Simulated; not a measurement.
**CoSn: the effect of fixed moment**

Crystal: CoSn.

```
Sn Co
1.0
     5.24604    0.00000    0.00000
    -2.62302    4.54320    0.00000
     0.00000    0.00000    4.18759
Sn Co
3 3
Direct
  0.00000 0.00000 0.00000
  0.33333 0.66667 0.50000
  0.66667 0.33333 0.50000
  0.50000 0.00000 0.00000
  0.50000 0.50000 0.00000
  0.00000 0.50000 0.00000
```

The cell is a database's computed one.

Alike in all runs:

```yaml
Program: an electronic-structure code
Task: single point
Functional: PBEsol
Potentials_or_basis: built-in PAW
Cutoff: "420 eV (not typed: the program's choice for these potentials)"
k_mesh: 5 × 5 × 6
Occupations: fermi-dirac, width 0.05 eV
```

**Question.** One run gave: energy over the lowest run 79.7 meV/atom; pressure 0.6 GPa. Which fixed moment did it use?
A. 0
B. 3
C. 4.5
D. 12
E. 9

**Answer.** B.

| fixed moment | spin | starting moments | energy over the lowest run (meV/atom) | pressure (GPa) |
| --- | --- | --- | --- | --- |
| 0 | collinear spin, program default start | - | 0.0 | -1.9 |
| 1.5 | collinear spin, ferromagnetic start | [0.0, 0.0, 0.0, 0.5, 0.5, 0.5] μB | 27.2 | -1.2 |
| 3 | collinear spin, ferromagnetic start | [0.0, 0.0, 0.0, 1.0, 1.0, 1.0] μB | 79.7 | 0.6 |
| 4.5 | collinear spin, ferromagnetic start | [0.0, 0.0, 0.0, 1.5, 1.5, 1.5] μB | 164.2 | 3.4 |
| 6 | collinear spin, ferromagnetic start | [0.0, 0.0, 0.0, 2.0, 2.0, 2.0] μB | 306.7 | 7.4 |
| 7.5 | collinear spin, ferromagnetic start | [0.0, 0.0, 0.0, 2.5, 2.5, 2.5] μB | 563.1 | 12.4 |
| 9 | collinear spin, ferromagnetic start | [0.0, 0.0, 0.0, 3.0, 3.0, 3.0] μB | 932.9 | 18.5 |
| 12 | collinear spin, ferromagnetic start | [0.0, 0.0, 0.0, 4.0, 4.0, 4.0] μB | 2036.7 | 32.1 |

Caveats: the total moment is fixed, so each spin has its own Fermi level; the PAW data sets come from PBE, with cores solved anew for the run's functional, which leaves a small shift of forces and pressure; the thresholds are loose for stress; the pressure on the cell as given is tens of GPa (some runs).

Timing: 8 timed runs behind this (PBEsol single point; inputs of 6 atoms) took 5.6 to 19 s of wall time each (median 13 s), on 2 threads of Arm Neoverse V2. Launch command: `dft run input.yaml --threads 2 --pin off --max-ram 5632MiB --backend cpu --events-out ev --progress --plain --runs-dir out`. The hosts were shared, and the program was a development build.
